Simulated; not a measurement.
NbI5 — Nb-93 nuclear quadrupole resonance

Cell: a Materials Project structure (computed, not necessarily an observed phase), atoms as given.

Space group P2_1/c (No. 14); a = 10.8456, b = 6.6569, c = 14.5080 Å, β = 108.03°.

```
site  Wyckoff  site symmetry       x       y       z
  Nb       4e              1  0.7810  0.4798  0.6863
  I5       4e              1  0.9989  0.2742  0.6676
  I9       4e              1  0.8117  0.2820  0.8546
 I13       4e              1  0.6068  0.2424  0.5719
 I17       4e              1  0.3821  0.2439  0.7686
 I21       4e              1  0.1912  0.2328  0.9529
```

One atom of each set is listed.

All values are calculated (DFT, PBE, plane waves and PAW, scalar-relativistic, 420 eV cutoff, Γ-centred 3×4×2 k-points, Fermi–Dirac smearing 0.02 eV), not measured.

Nb-93: I = 9/2, Q = -320.0 mb (year-2017 value). Static lattice, zero field.

Task: The simulated lines lie at 5.01, 6.87, 6.92, 9.70, 11.9 MHz. What are |C_Q|, η and |V_zz| at Nb?

Result: For I = 9/2 and η = 0 the lines are |C_Q|/24 times 1, 2, 3 and 4; η shifts the lowest up most. At large η the states mix, and weaker lines appear at sums of the main ones; lines under 5 % of the strongest are left out. Here |C_Q| = 60.4 MHz, η = 0.67 and |V_zz| = 7.81 × 10²¹ V/m². The calculation gives V_zz positive; the lines don't show the sign. The site has 5 I at 2.62–2.82 Å.

Without spin–orbit coupling the gradients at and beside I can be off by some per cent, at some sites by more.

Timing: the run behind this (24 atoms in its input) took 4.7 min (wall time) on one thread of Intel Xeon Platinum 8259CL (Skylake/Cascade Lake), with a peak memory of 2.5 GiB. Launch command: `dft run input.yaml --threads 1 --pin off --max-ram 3072MiB --backend cpu --events-out ev --progress --plain --runs-dir out`. The host was shared, so the time is rough. The program was a development build.
